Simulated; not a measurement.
Runs of the program on SiOs. It takes space group Pm-3m (No. 221, cubic). The conventional cell has a = 2.938 Å, b = 2.938 Å, c = 2.938 Å, α = 90.00°, β = 90.00°, γ = 90.00°. Around Os (site symmetry m-3m) lie 8 Si at 2.54 Å. Si (site symmetry m-3m) has 8 Os at 2.54 Å as nearest neighbours. The cell comes from a database or a generator and needn't be the stable form of this composition.

```tsv
task	level	potentials or basis	spin	U	cell	k mesh	cutoff (eV)	smearing	hubbard projectors	double counting	other keys	gap on the mesh (eV)	pressure (GPa)
single point	BLYP	built-in PAW	non-collinear, ferromagnetic start	-	as given	9 × 9 × 9	420	methfessel-paxton 0.025 eV	-	-	-	none	18.9
computed Hubbard U	PBEsol+U	built-in PAW	off	Os d U = 6 eV	as given	6 × 6 × 6	420	gaussian 0.15 eV	atomic	fll (the default)	-	none	-11.5
ladder of functionals	PBEsol+U	JTH PAW	off	Os d U = 2 eV	volume scaled by 0.8	9 × 9 × 9	600	fermi-dirac 0.1 eV	atomic	amf	-	none	115.9
electron localisation function	r2SCAN+rVV10+U	built-in PAW polarizable	off	Os d U = 1.0 eV	volume scaled by 0.96	9 × 9 × 9	500	methfessel-paxton 0.1 eV	ortho-atomic (the default)	fll	hamiltonian.hubbard = {"sites": [{"species": "Os", "l": "d", "u_eff": 	none	(b)
electrostatic potential	wPBEh	built-in PAW	SOC, no magnetisation	-	as given	6 × 6 × 6	420	methfessel-paxton 0.1 eV	-	-	-	none	(a)
projected density of states	r2SCAN	built-in PAW polarizable	off	-	as given	9 × 9 × 9	500	cold 0.05 eV	-	-	scf.occupations.method = cold; scf.occupations.width = 0.05	none	-0.3
relaxation of cell and atoms	PBE	SPMS NC	off	-	relaxed	9 × 9 × 9	435	gaussian 0.1 eV	-	-	-	none	0.0
```

Estimate the missing entries.

(a) -0.7; (b) 11.2.

Caveats: the PAW data sets come from PBE, with cores solved anew for the run's functional, which leaves a small shift of forces and pressure (some runs); U without spin polarisation on a metal has little footing (some runs); the U is typed as a test and isn't derived for this compound (some runs); the thresholds are loose for stress (some runs); so large a pressure means that the cell lies far from this level's equilibrium, or that cutoff or potentials fall short (some runs); the starting moments weren't kept (some runs).

A k mesh can miss the band edges, and rows without SOC leave out spin-orbit coupling on Os.

A gap of «none» marks a metal or a gap under the smearing width.

The runs don't all hold the same shells in valence.

Time and hardware: 7 timed runs behind this (inputs of 2 atoms) took 1.5 s to 2.4 min of wall time each (median 4.5 s), on one thread of AMD EPYC 7B13 (Zen 3). For example: PBE cell relaxation, 3.5 s; BLYP single point, 5 s. Launch command: `dft run input.yaml --threads 1 --pin off --max-ram 2560MiB --backend cpu --events-out ev --progress --plain --runs-dir out`. Each time covers all that its run computed. The hosts were shared, so the times are rough. The program was a development build.
